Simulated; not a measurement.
**How far is PAW off for CuRhO₂?**

```xyz
4
Lattice="1.5430 0.8908 5.6884 -1.5430 0.8908 5.6884 0.0000 -1.7817 5.6884" Properties=species:S:1:pos:R:3 pbc="T T T"
Cu    0.0000    0.0000    0.0000
Rh    0.0000    0.0000    8.5327
O     0.0000    0.0000   15.2366
O     0.0000    0.0000    1.8287
```

Atom numbers follow the list: Cu1, Rh2, O3, O4.

Structure from Materials Project entry mp-14116 (possibly hypothetical), not relaxed further.

Levels of theory: DFT, r2SCAN, PAW with the program's default frozen-core files, scalar-relativistic; DFT, r2SCAN, all-electron LAPW, scalar-relativistic.

For PAW: a Γ-centred 10×10×10 k mesh, Fermi–Dirac smearing of 0.03 eV, cutoff 500 eV, no spin polarisation; the PAW files were made with PBE, and the program remakes their frozen cores for this functional. LAPW targets a basis error of 1 meV/atom. The runs share mesh, smearing and spin set-up. Plane-wave (PAW) pressures include the program's estimate of the Pulay term.

Stress and pressure are positive in compression.

Levels count from the top of the valence band.

PAW results:

| quantity | PAW |
| --- | --- |
| pressure (GPa) | -0.66 |
| stress xx (GPa) | -0.46 |
| stress zz (GPa) | -1.06 |
| force on O3, z (eV/Å) | -0.011 |
| band gap (eV) | 1.020 |
| highest filled level at S2 (eV) | -0.013 |
| lowest empty level at S2 (eV) | 2.195 |
| highest filled level at S0 (eV) | -0.013 |
| lowest empty level at S0 (eV) | 2.195 |
| highest filled level at H0 (eV) | -0.007 |
| lowest empty level at H0 (eV) | 2.235 |

Problem. What does LAPW (all electrons) give for the same quantities?

Solution. 
```json
{"quantity": "pressure (GPa)", "LAPW": "-0.71"}
{"quantity": "stress xx (GPa)", "LAPW": "-0.57"}
{"quantity": "stress zz (GPa)", "LAPW": "-1.01"}
{"quantity": "force on O3, z (eV/Å)", "LAPW": "-0.033"}
{"quantity": "band gap (eV)", "LAPW": "1.015"}
{"quantity": "highest filled level at S2 (eV)", "LAPW": "-0.013"}
{"quantity": "lowest empty level at S2 (eV)", "LAPW": "2.188"}
{"quantity": "highest filled level at S0 (eV)", "LAPW": "-0.013"}
{"quantity": "lowest empty level at S0 (eV)", "LAPW": "2.188"}
{"quantity": "highest filled level at H0 (eV)", "LAPW": "-0.007"}
{"quantity": "lowest empty level at H0 (eV)", "LAPW": "2.229"}
```

Of two timed runs behind this (inputs of 4 atoms), the shorter took 69 s of wall time and the longer 3.9 min, on one thread of Arm Neoverse V1. Launch command: `dft run input.yaml --threads 1 --pin off --max-ram 4096MiB --backend cpu --events-out ev --progress --plain --runs-dir out`. The hosts were shared, and the program was a development build.
